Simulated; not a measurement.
MnN:

```
Mn N
1.0
     0.00000    2.11547    2.11547
     2.11547    0.00000    2.11547
     2.11547    2.11547    0.00000
Mn N
1 1
Direct
  0.00000 0.00000 0.00000
  0.75000 0.75000 0.75000
```

Measurements of this composition are mostly on another form, of space group No. 139.

Base run:

```yaml
Program: an electronic-structure code
Functional: PBE
Potentials_or_basis: built-in PAW
Cutoff: "420 eV (not typed: the program's choice for these potentials)"
k_mesh: 8 × 8 × 8
Occupations: fermi-dirac, width 0.05 eV
Spin: collinear spin, ferromagnetic start
Starting_moments: "[4.0, 0.0] μB"
Hubbard_terms: Mn d U = 6 eV
```

Its results: band gap on the k mesh none (metal or under the smearing width); pressure 87.1 GPa; net moment 4.00 μB per cell; site moments Mn +3.34; N -0.19 μB.

The run is repeated on the same cell with these changes: hubbard terms from Mn d U = 6 eV to Mn d U = 2 eV. What comes out?

Band gap on the k mesh none (metal or under the smearing width); pressure 36.0 GPa; net moment 2.64 μB per cell; site moments Mn +2.30; N -0.11 μB.

Caveats: the magnetic or orbital state may not be the lowest; the pressure on the cell as given is tens of GPa; a cell with one magnetic atom can't hold antiferromagnetic order, which such compounds often take.

Time and hardware: of two timed runs behind this (PBE+U single point; inputs of 2 atoms), the shorter took 2 s of wall time and the longer 3.8 s, on 2 threads of Arm Neoverse V2. Launch command: `dft run input.yaml --threads 2 --pin off --max-ram 5632MiB --backend cpu --events-out ev --progress --plain --runs-dir out`. The hosts were shared with other jobs. The program was a development build.
